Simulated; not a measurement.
Here is a calculation.

The input input.yaml:

```yaml
crystal:
  lattice:
    - [4.522, 0.0, 0.0]
    - [-2.261, 3.9161668759, 0.0]
    - [0.0, 0.0, 7.439]
  atoms:
    - { symbol: Yb, position: [0.0, 0.0, 0.0], spin: 1.0, spin_axis: [0.0, 0.0, 1.0] }
    - { symbol: Sb, position: [0.6666666667, 0.3333333333, 0.74] }
    - { symbol: Sb, position: [0.3333333333, 0.6666666667, 0.26] }
    - { symbol: Mn, position: [0.6666666667, 0.3333333333, 0.38], spin: 4.0, spin_axis: [0.0, 0.0, 4.0] }
    - { symbol: Mn, position: [0.3333333333, 0.6666666667, 0.62], spin: 4.0, spin_axis: [0.0, 0.0, 4.0] }
hamiltonian:
  xc: lda
  pseudopotentials: { kind: paw_fr }
magnetization:
  noncollinear: true
  spin_orbit: true
kpoints:
  mp_grid: { grid: [5, 5, 3] }
  band_path:
    path:
      - [[0.0, 0.0, 0.0], [0.5, 0.0, 0.0], [0.3333333333, 0.3333333333, 0.0], [0.0, 0.0, 0.0], [0.0, 0.0, 0.5], [0.5, 0.0, 0.5], [0.3333333333, 0.3333333333, 0.5], [0.0, 0.0, 0.5]]
      - [[0.5, 0.0, 0.5], [0.5, 0.0, 0.0]]
      - [[0.3333333333, 0.3333333333, 0.0], [0.3333333333, 0.3333333333, 0.5]]
    npoints: 14
scf:
  occupations: { method: fermi_dirac, width: 0.05 }
  n_extra_bands: 12
output:
  forces: true
  stress: true
  eigenvalues: true
  fatbands: true
```

Potentials or basis: built-in PAW.

Run with:

```bash
$ dft run input.yaml --threads 2 --pin off --max-ram 5632MiB --backend cpu --events-out ev --progress --plain --runs-dir out
```

Q: What does it give for the band gap on the k mesh?

A: None (metal or under the smearing width).

Q: What does it give for the absolute moment?

A: 8.21 μB per cell.

Levels at the corners of the path, in eV from the Fermi level:
```
point  band 80  band 81  band 82  band 83  band 84  band 85  band 86  band 87  band 88  band 89
    Γ    -0.21    -0.17     0.05     0.07     0.87     1.07     1.08     1.17     1.22     1.60
    M    -0.25    -0.24    -0.23    -0.21    -0.20    -0.06     0.05     0.14     0.68     0.70
    K    -0.26    -0.25    -0.23    -0.23    -0.21    -0.21     0.10     0.43     0.44     0.90
    Γ    -0.21    -0.17     0.05     0.07     0.87     1.07     1.08     1.17     1.22     1.60
    A    -0.21     0.02     0.20     0.32     0.36     0.49     0.74     0.79     0.81     0.88
    L    -0.25    -0.24    -0.22    -0.02     0.00     0.03     0.19     0.34     0.40     0.70
    H    -0.25    -0.25    -0.23    -0.22    -0.19    -0.12     0.13     0.15     0.15     0.78
    A    -0.21     0.02     0.20     0.32     0.36     0.49     0.74     0.79     0.81     0.88
    L    -0.25    -0.24    -0.22    -0.02     0.00     0.03     0.19     0.34     0.40     0.70
    M    -0.25    -0.24    -0.23    -0.21    -0.20    -0.06     0.05     0.14     0.68     0.70
    K    -0.26    -0.25    -0.23    -0.23    -0.21    -0.21     0.10     0.43     0.44     0.90
    H    -0.25    -0.25    -0.23    -0.22    -0.19    -0.12     0.13     0.15     0.15     0.78
```

Caveat: without U or exact exchange the f levels are misplaced, which can close gaps and shift moments and volumes; only a ferromagnetic start was run, and an antiferromagnetic order may lie lower in energy. The state reached can hang on the start; a lower one may exist.

Timing: the LDA band structure with spin-orbit coupling behind this (5 atoms in its input) took 3.2 min of wall time on 2 threads of Intel Xeon 6975P-C (Granite Rapids), with a peak memory of 1.9 GiB. The host was shared, so the time is rough. The program was a development build.
